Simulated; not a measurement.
# MgB2 (P6/mmm): notebook

One crystal, MgB2, is run at these levels: PBEsol; tasks: relaxation of cell and atoms.

All numbers are computed with an electronic-structure code; they aren't measurements. Logs are shortened: lines on timing, memory, paths and dates and some standing lists are left out, and cuts for length are marked.

## (1) Starting point

It takes space group P6/mmm (No. 191, hexagonal). Conventional cell: a = 3.085 Å, b = 3.085 Å, c = 3.523 Å, α = 90.00°, β = 90.00°, γ = 120.00°. Mg (site symmetry 6/mmm) has 12 B at 2.51 Å as nearest neighbours. B (site symmetry -6m2) has 3 B at 1.78 Å as nearest neighbours.

## (2) Relaxation of cell and atoms, PBEsol, target pressure 20 GPa, at which the enthalpy is minimised

The input, input.yaml:

```yaml
crystal:
  lattice:
    - [3.085, 0.0, 0.0]
    - [-1.5425, 2.6716883707, 0.0]
    - [0.0, 0.0, 3.523]
  atoms:
    - { symbol: Mg, position: [0.0, 0.0, 0.0] }
    - { symbol: B, position: [0.6666666667, 0.3333333333, 0.5] }
    - { symbol: B, position: [0.3333333333, 0.6666666667, 0.5] }
kpoints:
  mp_grid: { grid: [10, 10, 8] }
scf:
  occupations: { method: fermi_dirac, width: 0.05 }
hamiltonian:
  xc: pbesol
  pseudopotentials: { kind: all_electron, lapw: { basis_error: 0.002 } }
output:
  forces: true
  stress: true
relax:
  f_tol: 0.005
  max_steps: 60
  cell: { p_target: 20 }
```

Potentials or basis: all-electron LAPW, scalar-relativistic.

Command:

```sh
> dft run input.yaml --threads 2 --pin off --max-ram 8192MiB --backend cpu --events-out ev --progress --plain --runs-dir out
```

The log of the run:

```text
Warning: RAYON_NUM_THREADS=2 ignored (pool sized by the plan → 2); use --threads N
The last accepted step is kept in <dir> (removed where the run ends without a failure and the disk answers)
LAPW: plane waves up to 8.633 Å⁻¹, error target 2.0e-3 eV per atom; small_component_spin mean_spin; B in spheres of 0.864 Å, 5 of its electrons in bands, Dirac shells []; Mg in spheres of 1.075 Å, 10 of its electrons in bands, Dirac shells [] (how accurate: hamiltonian.pseudopotentials.lapw.basis_error, Limitations)
Engine: dft, aarch64-unknown-linux-gnu
Pseudopotentials: kind: all_electron
Pseudopotential: Mg, LAPW, valence charge 10, lapw/all_electron/scalar/gaussian/Mg, Koelling and Harmon's equation, gaussian nucleus
Pseudopotential: B, LAPW, valence charge 5, lapw/all_electron/scalar/gaussian/B, Koelling and Harmon's equation, gaussian nucleus
Functional definition: PBEsol
  exchange = pbesol_x
  correlation = pbesol_c
Crystal: 3 atoms, lattice volume = 29.037 Å³
Basis set: ecut = 283.9713053509685 eV, 315 PW (Γ), exchange–correlation at level 2
Bands: 14, of which v1, the nominal top of the filled ones, is band 10 counted from 1 (9 counted from 0)
Symmetry: 24 space group operations
Space group: P6/mmm (ITA 191), of the structure as read, at distance tolerance 3.1e-5 Å
k-points: 70 of 800
Non-local potential: Mg, projectors of the file, none
Non-local potential: B, projectors of the file, none
Initial density: superposition of atomic densities (chi_scale 0.1, normalization cell, long waves kept (reshape's long-wave potential 0.00 eV rms))
Initial wavefunctions: plane waves of lowest kinetic energy (no species holds an atomic orbital)
Functional: x = pbesol(κ = 0.804, μ = 0.12345679012345678), c = pbesol(β = 0.046)
iter 1 solved again at ethr=1.98e-2 eV; its pass at ethr=1.00e-1 eV (dr2=3.96e0 eV) is discarded
SCF iter   1: F=—  HF=-6787.586451 eV  |F-HF|=—  |Δ(HF+E_count)|=         —  Δρ=8.45e-2  dr2=3.96e0  ethr=1.98e-2  ⟨swp⟩=2.0  Hψ=7042  notcnv=0
preconditioner: auto → none  [metal: Δε(μ)=0.101 eV  Ē_g=11.765 eV  σ=0.050 eV  W_gap=0.43  n_scr=8 (ndim 8)  ℏωp=19.5 eV  f_vac=0.000  D(μ)=0.39/eV (n_scr^D=0)  sad-step TF]
SCF iter   2: F=—  HF=-6786.592733 eV  |F-HF|=—  |Δ(HF+E_count)|=   9.94e-1  Δρ=5.33e-2  dr2=1.74e0  ethr=1.98e-2  ⟨swp⟩=2.1  Hψ=2665  notcnv=0
iter 3 solved again at ethr=7.78e-4 eV; its pass at ethr=8.68e-3 eV (dr2=1.56e-1 eV) is discarded
SCF iter   3: F=—  HF=-6785.996335 eV  |F-HF|=—  |Δ(HF+E_count)|=   5.96e-1  Δρ=1.79e-2  dr2=1.56e-1  ethr=7.78e-4  ⟨swp⟩=2.0  Hψ=5293  notcnv=0
SCF iter   4: F=—  HF=-6785.940338 eV  |F-HF|=—  |Δ(HF+E_count)|=         —  Δρ=1.78e-3  dr2=6.78e-4  ethr=7.78e-4  ⟨swp⟩=3.0  Hψ=3033  notcnv=0
the basis was enlarged: its passes take 42.6 KiB over the memory plan, 2 of 2 planned eigensolver slots
SCF iter   5: F=—  HF=-6785.940018 eV  |F-HF|=—  |Δ(HF+E_count)|=   3.19e-4  Δρ=8.38e-4  dr2=3.42e-4  ethr=3.39e-6  ⟨swp⟩=3.0  Hψ=2633  notcnv=0
[... 40 lines left out ...]
Basis set: ecut = 310.39470636797483 eV, 315 PW (Γ), exchange–correlation at level 2
iter 1 solved again at ethr=6.70e-9 eV; its pass at ethr=1.00e-1 eV (dr2=1.34e-6 eV) is discarded
SCF iter   1: F=—  HF=-6785.774810 eV  |F-HF|=—  |Δ(HF+E_count)|=         —  Δρ=6.21e-5  dr2=1.58e-6  ethr=6.70e-9  ⟨swp⟩=4.9  Hψ=5900  notcnv=0
preconditioner: auto → none  [metal: Δε(μ)=0.090 eV  Ē_g=12.161 eV  σ=0.050 eV  W_gap=0.42  n_scr=8 (ndim 8)  ℏωp=20.8 eV  f_vac=0.000  D(μ)=0.66/eV (n_scr^D=2)]
iter 2 solved again at ethr=8.51e-11 eV; its pass at ethr=6.70e-9 eV (dr2=1.70e-8 eV) is discarded
SCF iter   2: F=-6785.774811 eV  HF=-6785.774811 eV  |F-HF|=4.69e-9  |Δ(HF+E_count)|=   1.46e-6  Δρ=9.09e-6  dr2=1.70e-8  ethr=8.51e-11  ⟨swp⟩=2.0  Hψ=4572  notcnv=0
SCF 5 converged in 2 iterations: F = -6785.774811 eV  dr2 = 1.70e-8
relax step   5: F+E_penalty+E_count = -6785.77481128 eV  Δ(F+E_penalty+E_count) = +7.078e-4 eV  max|allowed force component| = 1.480e-16 eV/Å  Δτ_max = 0.0000 Å  P = +19.978 GPa  Ω = 25.409 Å³  (2 SCF iters, accepted)
Basis set: ecut = 310.39470636797483 eV, 327 PW (Γ), exchange–correlation at level 2
iter 1 solved again at ethr=2.26e-10 eV; its pass at ethr=1.00e-1 eV (dr2=4.53e-8 eV) is discarded
SCF iter   1: F=—  HF=-6785.774846 eV  |F-HF|=—  |Δ(HF+E_count)|=         —  Δρ=3.05e-5  dr2=3.37e-8  ethr=2.26e-10  ⟨swp⟩=5.6  Hψ=6863  notcnv=0  reapply=10
preconditioner: auto → none  [metal: Δε(μ)=0.092 eV  Ē_g=12.161 eV  σ=0.050 eV  W_gap=0.43  n_scr=8 (ndim 8)  ℏωp=20.8 eV  f_vac=0.000  D(μ)=0.66/eV (n_scr^D=2)]
SCF iter   2: F=-6785.774848 eV  HF=-6785.774848 eV  |F-HF|=1.18e-8  |Δ(HF+E_count)|=   1.73e-6  Δρ=1.54e-5  dr2=6.91e-9  ethr=1.69e-10  ⟨swp⟩=3.0  Hψ=2744  notcnv=0
SCF 6 converged in 2 iterations: F = -6785.774848 eV  dr2 = 6.91e-9
relax step   6: F+E_penalty+E_count = -6785.77484762 eV  Δ(F+E_penalty+E_count) = -3.635e-5 eV  max|allowed force component| = 8.635e-17 eV/Å  Δτ_max = 0.0000 Å  P = +19.979 GPa  Ω = 25.409 Å³  stress off target by 2.47e-2 GPa  SCF on the basis re-selected at this cell (its energy is not comparable with the rows above)  (2 SCF iters)
basis re-selected at this cell: Δ(F+E_penalty+E_count) = -3.635e-5 eV, ΔP = +0.001 GPa vs the last step (what re-selecting the basis moved, after the strain that the cell walked since its last selection, with what the two solves' SCF thresholds leave and, on support functions, any second-order correction that the steps lacked; it is no measure of the basis error at this ecutwfc). This SCF's stress stands 2.47e-2 GPa from its target on what of the cell is left free (relax.cell.stress_tol is 5.00e-2 GPa) and its largest allowed force component is 8.64e-17 eV/Å (relax.f_tol is 5.00e-3 eV/Å): within both
SCF converged after 2 iterations
Free energy (F): -6785.774848 eV
Harris-Foulkes:  -6785.774848 eV  (|F-HF|=1.18e-8)
Internal energy: -6785.769438 eV  (E = F + TS)
E sigma→0 (E₀):  -6785.772143 eV
Entropy (-TS):   -0.005410 eV (-1.803 meV/atom)
Fermi energy:    10.700634 eV
--- Per-component energies (eV) ---
  E_band       = -908.300544
  E_kinetic    = 6793.611122
  E_xc         = -654.509030
  E_electrostatic = -12924.871530  (all electrons and nuclei)
  E_smearing   = -0.005410  (= −TS)
  E_closure    = 0.000000  (closes the sum)
  E_atoms      = -6769.641566  (free atoms, spherical and without spin; not in F)
  Σ components = -6785.774848   (vs F -6785.774848, Δ=0.00e0)
  Basis errors (estimates in eV, not in F): energy 1.3e-3 per atom: plane waves 1.2e-3 (7.1e-4 summed), levels above the bands 1.3e-70, relativity 8.8e-9, radial functions 9.3e-5, core shells 1.8e-11; eigenvalues (radial functions only) 9.3e-6; not estimated: angular momenta, meshes, grids; target (lapw.basis_error) 2.0e-3; muffin-tin radii B 0.826 Å, Mg 1.028 Å
--- Forces (eV/Å), atoms counted from 1 ---
  atom   1  Mg     0.00000000    -0.00000000     0.00000000
  atom   2  B      0.00000000     0.00000000     0.00000000
  atom   3  B      0.00000000    -0.00000000    -0.00000000
  max |Σ_I F_I| component: 5.55e-17 eV/Å
--- Stress (GPa, compression-positive) ---
       19.975345       0.000000       0.000000
        0.000000      19.975345       0.000000
        0.000000       0.000000      19.986374
  P = ⅓ Tr σ = 19.9790 GPa (199.790 kbar)
--- Relaxed structure (5 steps of the walk, 5 accepted, 1 SCFs on fresh bases) ---
  F+E_penalty+E_count = -6785.77484762 eV   max|allowed force component| = 8.635e-17 eV/Å   (the final SCF, on the basis selected at the relaxed cell)
  cell:  # Å, volume = 25.4094 Å³
    - [2.981941891093458, 0.0, 0.0]
    - [-1.490970945546729, 2.5824374302959447, 0.0]
    - [0.0, 0.0, 3.2996270512806087]
  atoms:
    - { symbol: Mg, position: [-1.4128451298886275e-34, -2.3227912107319785e-34, 0.0] }
    - { symbol: B, position: [0.6666666666666666, 0.33333333333333326, 0.49999999999999994] }
    - { symbol: B, position: [0.33333333333333326, 0.6666666666666665, 0.49999999999999994] }
```

Run time: 14 s. Hardware: 2 threads of Arm Neoverse V1, shared host; peak memory 0.29 GiB.

Results:

```
Free energy                                            : -6785.7748 eV
Relaxed volume                                         : 8.47 Å³/atom
Relaxed cell                                           : a = 2.982 Å, b = 2.982 Å, c = 3.300 Å, α = 90.00°, β = 90.00°, γ = 120.00°
Space group after relaxing (to 0.05 Å)                 : P6/mmm (No. 191)
Energy change on relaxing (the enthalpy is what falls) : +55.0 meV/atom
Ionic steps                                            : 6
Pressure after relaxing                                : 20.0 GPa
```

The path:
```
step  energy change (eV)  largest force (eV/Å)  volume (Å³)
   1              0.0000                0.0000        29.04
   2              0.0728                0.0000        26.32
   3              0.1860                0.0000        25.25
   4              0.1644                0.0000        25.42
   5              0.1651                0.0000        25.41
   6              0.1651                0.0000        25.41
```

Final structure:
```xyz
3
Lattice="2.9819 0.0000 0.0000 -1.4910 2.5824 0.0000 0.0000 0.0000 3.2996" Properties=species:S:1:pos:R:3 pbc="T T T"
Mg    0.0000    0.0000    0.0000
B     1.4910    0.8608    1.6498
B     0.0000    1.7216    1.6498
```

## (3) Relaxation of cell and atoms, PBEsol, target pressure 30 GPa, at which the enthalpy is minimised

input.yaml, as its differences from that of step 2:

```diff
@@ -22,2 +22,2 @@
   max_steps: 60
-  cell: { p_target: 20 }
+  cell: { p_target: 30 }
```

Potentials or basis: all-electron LAPW, scalar-relativistic.

Command:

```sh
> dft run input.yaml --threads 2 --pin off --max-ram 8192MiB --backend cpu --events-out ev --progress --plain --runs-dir out
```

The log of the run:

```text
Warning: RAYON_NUM_THREADS=2 ignored (pool sized by the plan → 2); use --threads N
The last accepted step is kept in <dir> (removed where the run ends without a failure and the disk answers)
LAPW: plane waves up to 8.633 Å⁻¹, error target 2.0e-3 eV per atom; small_component_spin mean_spin; B in spheres of 0.864 Å, 5 of its electrons in bands, Dirac shells []; Mg in spheres of 1.075 Å, 10 of its electrons in bands, Dirac shells [] (how accurate: hamiltonian.pseudopotentials.lapw.basis_error, Limitations)
Engine: dft, aarch64-unknown-linux-gnu
Pseudopotentials: kind: all_electron
Pseudopotential: Mg, LAPW, valence charge 10, lapw/all_electron/scalar/gaussian/Mg, Koelling and Harmon's equation, gaussian nucleus
Pseudopotential: B, LAPW, valence charge 5, lapw/all_electron/scalar/gaussian/B, Koelling and Harmon's equation, gaussian nucleus
Functional definition: PBEsol
  exchange = pbesol_x
  correlation = pbesol_c
Crystal: 3 atoms, lattice volume = 29.037 Å³
Basis set: ecut = 283.9713053509685 eV, 315 PW (Γ), exchange–correlation at level 2
Bands: 14, of which v1, the nominal top of the filled ones, is band 10 counted from 1 (9 counted from 0)
Symmetry: 24 space group operations
Space group: P6/mmm (ITA 191), of the structure as read, at distance tolerance 3.1e-5 Å
k-points: 70 of 800
Non-local potential: Mg, projectors of the file, none
Non-local potential: B, projectors of the file, none
Initial density: superposition of atomic densities (chi_scale 0.1, normalization cell, long waves kept (reshape's long-wave potential 0.00 eV rms))
Initial wavefunctions: plane waves of lowest kinetic energy (no species holds an atomic orbital)
Functional: x = pbesol(κ = 0.804, μ = 0.12345679012345678), c = pbesol(β = 0.046)
iter 1 solved again at ethr=1.98e-2 eV; its pass at ethr=1.00e-1 eV (dr2=3.96e0 eV) is discarded
SCF iter   1: F=—  HF=-6787.586451 eV  |F-HF|=—  |Δ(HF+E_count)|=         —  Δρ=8.45e-2  dr2=3.96e0  ethr=1.98e-2  ⟨swp⟩=2.0  Hψ=7042  notcnv=0
preconditioner: auto → none  [metal: Δε(μ)=0.101 eV  Ē_g=11.765 eV  σ=0.050 eV  W_gap=0.43  n_scr=8 (ndim 8)  ℏωp=19.5 eV  f_vac=0.000  D(μ)=0.39/eV (n_scr^D=0)  sad-step TF]
SCF iter   2: F=—  HF=-6786.592733 eV  |F-HF|=—  |Δ(HF+E_count)|=   9.94e-1  Δρ=5.33e-2  dr2=1.74e0  ethr=1.98e-2  ⟨swp⟩=2.1  Hψ=2665  notcnv=0
iter 3 solved again at ethr=7.78e-4 eV; its pass at ethr=8.68e-3 eV (dr2=1.56e-1 eV) is discarded
SCF iter   3: F=—  HF=-6785.996335 eV  |F-HF|=—  |Δ(HF+E_count)|=   5.96e-1  Δρ=1.79e-2  dr2=1.56e-1  ethr=7.78e-4  ⟨swp⟩=2.0  Hψ=5293  notcnv=0
SCF iter   4: F=—  HF=-6785.940338 eV  |F-HF|=—  |Δ(HF+E_count)|=         —  Δρ=1.78e-3  dr2=6.78e-4  ethr=7.78e-4  ⟨swp⟩=3.0  Hψ=3033  notcnv=0
the basis was enlarged: its passes take 42.6 KiB over the memory plan, 2 of 2 planned eigensolver slots
[... 56 lines left out ...]
preconditioner: auto → none  [metal: Δε(μ)=0.052 eV  Ē_g=12.512 eV  σ=0.050 eV  W_gap=0.26  n_scr=8 (ndim 8)  ℏωp=21.3 eV  f_vac=0.000  D(μ)=0.63/eV (n_scr^D=2)]
SCF iter   2: F=-6785.608715 eV  HF=-6785.608715 eV  |F-HF|=9.83e-9  |Δ(HF+E_count)|=   2.06e-7  Δρ=2.35e-5  dr2=2.46e-8  ethr=4.63e-10  ⟨swp⟩=3.0  Hψ=2618  notcnv=0
SCF 6 converged in 2 iterations: F = -6785.608715 eV  dr2 = 2.46e-8
relax step   6: F+E_penalty+E_count = -6785.60871548 eV  Δ(F+E_penalty+E_count) = -6.553e-5 eV  max|allowed force component| = 3.701e-17 eV/Å  Δτ_max = 0.0000 Å  P = +30.003 GPa  Ω = 24.338 Å³  stress off target by 2.83e-2 GPa  SCF on the basis re-selected at this cell (its energy is not comparable with the rows above)  (2 SCF iters)
basis re-selected at this cell: Δ(F+E_penalty+E_count) = -6.553e-5 eV, ΔP = -0.000 GPa vs the last step (what re-selecting the basis moved, after the strain that the cell walked since its last selection, with what the two solves' SCF thresholds leave and, on support functions, any second-order correction that the steps lacked; it is no measure of the basis error at this ecutwfc). This SCF's stress stands 2.83e-2 GPa from its target on what of the cell is left free (relax.cell.stress_tol is 5.00e-2 GPa) and its largest allowed force component is 3.70e-17 eV/Å (relax.f_tol is 5.00e-3 eV/Å): within both
SCF converged after 2 iterations
Free energy (F): -6785.608715 eV
Harris-Foulkes:  -6785.608715 eV  (|F-HF|=9.83e-9)
Internal energy: -6785.603634 eV  (E = F + TS)
E sigma→0 (E₀):  -6785.606175 eV
Entropy (-TS):   -0.005081 eV (-1.694 meV/atom)
Fermi energy:    11.219610 eV
--- Per-component energies (eV) ---
  E_band       = -896.978188
  E_kinetic    = 6797.546462
  E_xc         = -655.535883
  E_electrostatic = -12927.614214  (all electrons and nuclei)
  E_smearing   = -0.005081  (= −TS)
  E_closure    = 0.000000  (closes the sum)
  E_atoms      = -6769.641566  (free atoms, spherical and without spin; not in F)
  Σ components = -6785.608715   (vs F -6785.608715, Δ=0.00e0)
  Basis errors (estimates in eV, not in F): energy 1.3e-3 per atom: plane waves 1.3e-3 (7.3e-4 summed), levels above the bands 2.2e-72, relativity 1.0e-8, radial functions 9.4e-5, core shells 3.0e-11; eigenvalues (radial functions only) 9.7e-6; not estimated: angular momenta, meshes, grids; target (lapw.basis_error) 2.0e-3; muffin-tin radii B 0.814 Å, Mg 1.013 Å
--- Forces (eV/Å), atoms counted from 1 ---
  atom   1  Mg    -0.00000000    -0.00000000     0.00000000
  atom   2  B      0.00000000     0.00000000     0.00000000
  atom   3  B      0.00000000    -0.00000000     0.00000000
  max |Σ_I F_I| component: 1.85e-17 eV/Å
--- Stress (GPa, compression-positive) ---
       30.019095       0.000000       0.000000
        0.000000      30.019095       0.000000
        0.000000       0.000000      29.971709
  P = ⅓ Tr σ = 30.0033 GPa (300.033 kbar)
--- Relaxed structure (5 steps of the walk, 5 accepted, 1 SCFs on fresh bases) ---
  F+E_penalty+E_count = -6785.60871548 eV   max|allowed force component| = 3.701e-17 eV/Å   (the final SCF, on the basis selected at the relaxed cell)
  cell:  # Å, volume = 24.3375 Å³
    - [2.9475480194499384, 0.0, 0.0]
    - [-1.4737740097249692, 2.5526514637181554, 0.0]
    - [0.0, 0.0, 3.234627979924053]
  atoms:
    - { symbol: Mg, position: [6.242626697874171e-35, -9.71167014831905e-35, 0.0] }
    - { symbol: B, position: [0.6666666666666666, 0.3333333333333333, 0.5] }
    - { symbol: B, position: [0.3333333333333333, 0.6666666666666666, 0.5] }
```

Run time: 14 s. Hardware: 2 threads of Arm Neoverse V1, shared host; peak memory 0.29 GiB.

Results:

- Free energy: -6785.6087 eV
- Relaxed volume: 8.11 Å³/atom
- Relaxed cell: a = 2.948 Å, b = 2.948 Å, c = 3.235 Å, α = 90.00°, β = 90.00°, γ = 120.00°
- Space group after relaxing (to 0.05 Å): P6/mmm (No. 191)
- Energy change on relaxing (the enthalpy is what falls): +110.4 meV/atom
- Ionic steps: 6
- Pressure after relaxing: 30.0 GPa

Step by step:
| step | energy change (eV) | largest force (eV/Å) | volume (Å³) |
| --- | --- | --- | --- |
| 1 | 0.0000 | 0.0000 | 29.04 |
| 2 | 0.1008 | 0.0000 | 26.00 |
| 3 | 0.4134 | 0.0000 | 23.94 |
| 4 | 0.3246 | 0.0000 | 24.37 |
| 5 | 0.3313 | 0.0000 | 24.34 |
| 6 | 0.3312 | 0.0000 | 24.34 |

Final structure:
```cif
data_structure
_symmetry_space_group_name_H-M 'P 1'
_symmetry_Int_Tables_number 1
_cell_length_a 2.9475
_cell_length_b 2.9475
_cell_length_c 3.2346
_cell_angle_alpha 90.000
_cell_angle_beta 90.000
_cell_angle_gamma 120.000
_cell_volume 24.34
loop_
_atom_site_label
_atom_site_type_symbol
_atom_site_fract_x
_atom_site_fract_y
_atom_site_fract_z
_atom_site_occupancy
Mg1 Mg 0.00000 0.00000 0.00000 1
B1 B 0.66667 0.33333 0.50000 1
B2 B 0.33333 0.66667 0.50000 1
```

Caveat: the volume moved by over 15 %.
